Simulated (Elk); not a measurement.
Density of states of TmS

```
CELL_PARAMETERS angstrom
0.00000 2.70338 2.70338
2.70338 0.00000 2.70338
2.70338 2.70338 0.00000
ATOMIC_POSITIONS crystal
Tm 0.50000 0.50000 0.50000
S 0.00000 0.00000 0.00000
```

The cell is the one relaxed in the Materials Project (mp-1766), not relaxed further here; entries there can be hypothetical.

Where the f shell is localised, expect the real compound to differ from this run without U.

Runs of this kind can end on a higher state of the open shell or of the magnetic order, so this needn't be the ground state of the method.

No spin–orbit coupling, which matters for the heavy atoms here.

The calculation used DFT, PBE, all-electron APW+lo, Dirac cores, scalar-relativistic bands in Elk 11.2.3 with local patches.

The runs use a Γ-centred 9×9×9 k mesh, Fermi–Dirac smearing of 0.0816 eV, R·Kmax = 8 on the mean sphere radius, lmax = 10, spin-polarised from start moments Tm1 up, ending with a cell moment of 1.18 μB; Elk's stock basis has no local orbital for empty d or f shells, so empty levels can lie too high; no run of a second program bears this one out, and levels, gaps and moments can depend on Elk's basis and start.

Q: Which of the resolved shells contributes most within 0.3 eV of the Fermi level?

A: Tm f, with 93 % of all states there; Tm d follows with 2 %.

Q: Where is the centre of the filled Tm f states between -15 eV and the top of the filled states?

A: -0.90 eV from the Fermi level.

Q: Tabulate the density of states.

A: States per eV and cell, averaged over 0.6 eV, from -5.5 to 3.5 eV, with energies (bin centres) from the Fermi level; empty bins are left out. The partial columns, the largest 5 alone, are parts inside the muffin-tin spheres by angular momentum, or the part between the spheres (interstitial), summed over atoms of an element and both spins.
```json
{"E (eV)": "-5.3", "spin-up": "0.70", "spin-down": "0.69", "Tm f": "0.01", "interstitial": "0.63", "S p": "0.56", "Tm d": "0.06", "S d": "0.00"}
{"E (eV)": "-4.8", "spin-up": "0.89", "spin-down": "0.86", "Tm f": "0.02", "interstitial": "0.71", "S p": "0.80", "Tm d": "0.13", "S d": "0.00"}
{"E (eV)": "-4.2", "spin-up": "2.05", "spin-down": "2.01", "Tm f": "0.10", "interstitial": "1.54", "S p": "1.95", "Tm d": "0.33", "S d": "0.01"}
{"E (eV)": "-3.6", "spin-up": "0.73", "spin-down": "0.77", "Tm f": "0.09", "interstitial": "0.53", "S p": "0.75", "Tm d": "0.08", "S d": "0.00"}
{"E (eV)": "-3.0", "spin-up": "0.05", "spin-down": "0.07", "Tm f": "0.01", "interstitial": "0.04", "S p": "0.06", "Tm d": "0.00", "S d": "0.00"}
{"E (eV)": "-1.9", "spin-up": "1.32", "spin-down": "0.00", "Tm f": "1.30", "interstitial": "0.02", "S p": "0.00", "Tm d": "0.00", "S d": "0.00"}
{"E (eV)": "-1.3", "spin-up": "8.35", "spin-down": "0.03", "Tm f": "8.08", "interstitial": "0.19", "S p": "0.03", "Tm d": "0.05", "S d": "0.02"}
{"E (eV)": "-0.7", "spin-up": "2.47", "spin-down": "4.09", "Tm f": "6.16", "interstitial": "0.25", "S p": "0.03", "Tm d": "0.09", "S d": "0.02"}
{"E (eV)": "-0.1", "spin-up": "0.13", "spin-down": "7.37", "Tm f": "7.10", "interstitial": "0.25", "S p": "0.04", "Tm d": "0.09", "S d": "0.02"}
{"E (eV)": "0.5", "spin-up": "0.21", "spin-down": "0.89", "Tm f": "0.79", "interstitial": "0.16", "S p": "0.03", "Tm d": "0.10", "S d": "0.01"}
{"E (eV)": "1.0", "spin-up": "0.34", "spin-down": "0.35", "Tm f": "0.11", "interstitial": "0.30", "S p": "0.04", "Tm d": "0.20", "S d": "0.03"}
{"E (eV)": "1.6", "spin-up": "0.48", "spin-down": "0.49", "Tm f": "0.10", "interstitial": "0.44", "S p": "0.07", "Tm d": "0.30", "S d": "0.04"}
{"E (eV)": "2.2", "spin-up": "0.53", "spin-down": "0.55", "Tm f": "0.07", "interstitial": "0.51", "S p": "0.07", "Tm d": "0.34", "S d": "0.05"}
{"E (eV)": "2.8", "spin-up": "0.45", "spin-down": "0.47", "Tm f": "0.04", "interstitial": "0.42", "S p": "0.04", "Tm d": "0.31", "S d": "0.04"}
{"E (eV)": "3.3", "spin-up": "0.69", "spin-down": "0.63", "Tm f": "0.03", "interstitial": "0.54", "S p": "0.07", "Tm d": "0.53", "S d": "0.06"}
```

Run time: the Elk run behind this (2 atoms in its input) took 3.8 min of wall time on one thread (processor not recorded).
